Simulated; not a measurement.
MgSe under changes of volume

One of the cells (20.246 Å³/atom); the others are scaled copies at fixed shape and fractional positions:

```
Se Mg
1.0
     0.00000    2.72550    2.72550
     2.72550    0.00000    2.72550
     2.72550    2.72550    0.00000
Se Mg
1 1
Cartesian
  2.7255 2.7255 2.7255
  0.0000 0.0000 0.0000
```

| Quantity | Value |
| --- | --- |
| Program | unnamed code |
| Functional | r2SCAN |
| Potentials or basis | all-electron LAPW, scalar-relativistic |
| Cutoff | 192 eV (chosen from the basis error) |
| Basis error allowed | 0.001 eV/atom |
| k mesh | 8 × 8 × 8 |
| Occupations | fermi-dirac, width 0.05 eV |
| Spin | no spin polarisation |

| volume (Å³/atom) | energy over the lowest point (meV/atom) | pressure (GPa) | gap on the mesh (eV) |
| --- | --- | --- | --- |
| 19.031 | 23.56 | 5.6 | 2.60 |
| 19.436 | 11.62 | 3.8 | 2.57 |
| 19.841 | 3.99 | 2.2 | 2.53 |
| 20.246 | ? | ? | ? |
| 20.651 | 0.00 | -0.6 | 2.46 |
| 21.056 | 2.94 | -1.7 | 2.43 |
| 21.461 | 8.76 | -2.8 | 2.40 |

Q: What does the run at 20.246 Å³/atom give?

A: Energy over the lowest point 0.24 meV/atom; pressure 0.8 GPa; gap on the mesh 2.50 eV.

Worked out: A Birch-Murnaghan fit of order 3 (a polynomial in V^(-2/3)) to the other rows has its minimum at 20.48 Å³/atom with B0 = V·E''(V) = 66 GPa and B' = 4.1. It gives 0.24 meV/atom at 20.246 Å³/atom, against the run's 0.24, and -dE/dV = 0.8 GPa, against 0.8. A straight line through the other rows of the gap, of slope -1.69 eV per unit of ln V, gives 2.50 eV, against the run's 2.50.

Energies are extrapolated to zero smearing.

A mesh can miss the band edges. Spin-orbit coupling on Se is left out.

Run times: 7 timed runs behind this (r2SCAN single point; inputs of 2 atoms) took 5.7 to 6.9 s of wall time each (median 5.8 s), on one thread of Arm Neoverse V1. Launch command: `dft run input.yaml --threads 1 --pin off --max-ram 3072MiB --backend cpu --events-out ev --progress --plain --runs-dir out`. The hosts were shared with other jobs. The program was a development build.
